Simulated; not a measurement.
# Ba2SrP2O8 — ¹³⁷Ba nuclear quadrupole resonance

Cell: a computed structure from the Materials Project (it need not be an observed phase), atoms as given.

Space group R-3m:H (No. 166); a = 5.6131, c = 21.0824 Å, γ = 120.00°.

| site | Wyckoff | site symmetry | x | y | z |
| --- | --- | --- | --- | --- | --- |
| Ba | 6c | 3m | 0.0000 | 0.0000 | 0.2086 |
| Sr | 3a | -3m | 0.0000 | 0.0000 | 0.0000 |
| P | 6c | 3m | 0.0000 | 0.0000 | 0.4039 |
| O6 | 18h | .m | 0.3037 | 0.1518 | 0.4288 |
| O12 | 6c | 3m | 0.0000 | 0.0000 | 0.3307 |

One atom of each set is listed; the run and its k-mesh use a cell of 13 atoms with edges of 7.74, 7.74, 7.74 Å.

Computed with an electronic-structure code: DFT, LDA, plane waves and PAW, scalar-relativistic, 420 eV cutoff, Γ-centred 5×5×5 k-points, Fermi–Dirac smearing 0.02 eV.

¹³⁷Ba: I = 3/2, Q = 236.0 mb (year-2017 value). Static lattice, zero field.

Question: At which frequencies do the ¹³⁷Ba NQR lines lie?

Answer: For I = 3/2 there is one line, ν = (|C_Q|/2)(1 + η²/3)^½.

```json
{"site": "Ba", "atoms": "2", "V_zz (10²¹ V/m²)": "-4.16", "C_Q (MHz)": "-23.7", "η": "0.00", "line frequencies (MHz)": "11.9"}
```

Question: And for ¹³⁵Ba (I = 3/2, Q = 153.0 mb) on Ba?

Answer: C_Q scales with Q to -15.4 MHz, with lines at 7.69 MHz.

An axis of threefold or higher order runs through Ba, so V_zz lies along it and η is zero.

At this cell the LDA pressure is -8 GPa, so with LDA the cell would shrink if it were relaxed. The largest force is 0.3 eV/Å, so the atoms aren't at the calculated equilibrium and relaxing them would move these values. Without spin–orbit coupling (the program notes it for Ba) the gradients can shift by some per cent, and by up to a factor of two, as the program warns.

Run time: a run of the calculation behind this (13 atoms in its input) needed 12 s (wall time) on one thread of Intel Xeon 6975P-C (Granite Rapids). The command was `dft run input.yaml --threads 1 --pin off --max-ram 2560MiB --backend cpu --events-out ev --progress --plain --runs-dir out`. The host was shared, so the time is rough. The program was a development build.
